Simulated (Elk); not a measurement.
# Hf: equation of state with LDA

The system is Hf.

```
CELL_PARAMETERS angstrom
0.00000 2.22000 2.22000
2.22000 0.00000 2.22000
2.22000 2.22000 0.00000
ATOMIC_POSITIONS crystal
Hf 0.00000 0.00000 0.00000
```

This isn't the form of Hf at room conditions, which is hcp.

```
Program             : Elk 11.2.3 (patched build)
Task                : equation of state
Functional          : LDA
Potentials or basis : APW+lo converged
rgkmax              : 10
k mesh              : 10 × 10 × 10
Occupations         : fermi-dirac, width 0.05 eV
Spin                : no spin polarisation
```

| Item | Value |
| --- | --- |
| Equilibrium volume | 20.77 Å³/atom |
| Bulk modulus | 122 GPa |
| Pressure derivative of the bulk modulus | 3.8 |

Energy against volume, from the lowest point:
```csv
volume (Å³/atom),energy (meV/atom)
20.569,0.00
21.007,0.35
21.444,7.24
21.882,20.22
22.320,38.51
22.757,61.73
23.195,89.35
```

All runs of the series together: 2 min on 2 threads of Arm Neoverse V1 (shared host).

The run has no spin-orbit coupling, so splittings on Hf are missing. LDA usually gives volumes a few per cent too small.
